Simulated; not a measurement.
Telling polymorphs of MgB2H8 apart by 11B

Level of theory: DFT, PBE, plane waves and PAW, scalar-relativistic, 420 eV cutoff. Q(11B) = 40.59 mb, I = 3/2. The cells come from the Materials Project (computed, not necessarily observed phases), with the atoms as given. Spin–orbit coupling is left out.

Problem. Rank the structures by their largest 11B |C_Q|, smallest first.
A. Pmc2_1, 22 atoms in the cell run; B sites: (1) 4 H at 1.22–1.23 Å. (2) 4 H at 1.20–1.24 Å.
B. I-4m2, 22 atoms in the cell run; B site: 4 H at 1.22–1.23 Å

Solution. B (0.307 MHz), A (0.867 MHz).

Of two timed runs behind this (inputs of 22 atoms), the shorter took 34 s of wall time and the longer 37 s, on one thread of Arm Neoverse V2. The hosts were shared with other jobs. The program was a development build.
